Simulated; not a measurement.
## Ba: one input, then a changed one

Structure from Materials Project entry mp-122 (possibly hypothetical), not relaxed further.

First run: DFT, PBEsol, PAW with the program's default frozen-core files, scalar-relativistic.

Command: `dft run input.yaml --threads 1 --pin off --max-ram 2048MiB --backend cpu --events-out ev --progress --plain --runs-dir out` The run took 26 s on 1 thread of Arm Neoverse V2, on a shared host, peak memory 0.44 GiB.

```yaml
crystal:
  lattice:
    - [3.59177373, -2.51690423, 0.0]
    - [3.59177373, 2.51690423, 0.0]
    - [0.0, 0.0, 7.19004518]
  atoms:
    - { symbol: Ba, position: [0.74677397, 0.25322603, 0.25] }
    - { symbol: Ba, position: [0.25322603, 0.74677397, 0.75] }
kpoints:
  mp_grid: { grid: [9, 9, 5] }
  band_path:
    path:
      - [0.0, 0.0, 0.0]
      - [0.5, 0.5, 0.0]
      - [0.372759596, 0.627240404, 0.0]
      - [-0.372759596, 0.372759596, 0.0]
      - [0.0, 0.0, 0.0]
      - [0.0, 0.0, 0.5]
      - [-0.372759596, 0.372759596, 0.5]
      - [0.372759596, 0.627240404, 0.5]
      - [0.5, 0.5, 0.5]
    npoints: 14
scf:
  occupations: { method: fermi_dirac, width: 0.03 }
hamiltonian:
  xc: pbesol
  pseudopotentials: { kind: paw }
output:
  forces: true
  stress: true
  eigenvalues: true
  efg: { contact_densities: true }
  populations: true
  bader: true
  dos: { projected: true, de: 0.2, e_range: [-14, 8] }
  write_density: true
  write_potential: true
  elf: true
  volumetric_format: npy
```

Result: converged; pressure -0.86 GPa; largest force 0.021 eV/Å; no gap on the k mesh; 6 SCF iterations.

Spin–orbit coupling is left out, though it moves levels of the heavy atoms by tenths of an eV or more.

The input is then changed:

```diff
@@ -24,5 +24,5 @@
   occupations: { method: fermi_dirac, width: 0.03 }
 hamiltonian:
-  xc: pbesol
+  xc: revpbe
   pseudopotentials: { kind: paw }
 output:
@@ -32,9 +32,8 @@
   efg: { contact_densities: true }
   populations: true
-  bader: true
-  dos: { projected: true, de: 0.2, e_range: [-14, 8] }
   write_density: true
   write_potential: true
   elf: true
   volumetric_format: npy
+accuracy: low
```

Problem. Predict the outcome of the changed run.

Solution. It converged; pressure 0.28 GPa; largest force 0.021 eV/Å; no gap on the k mesh; 6 SCF iterations.
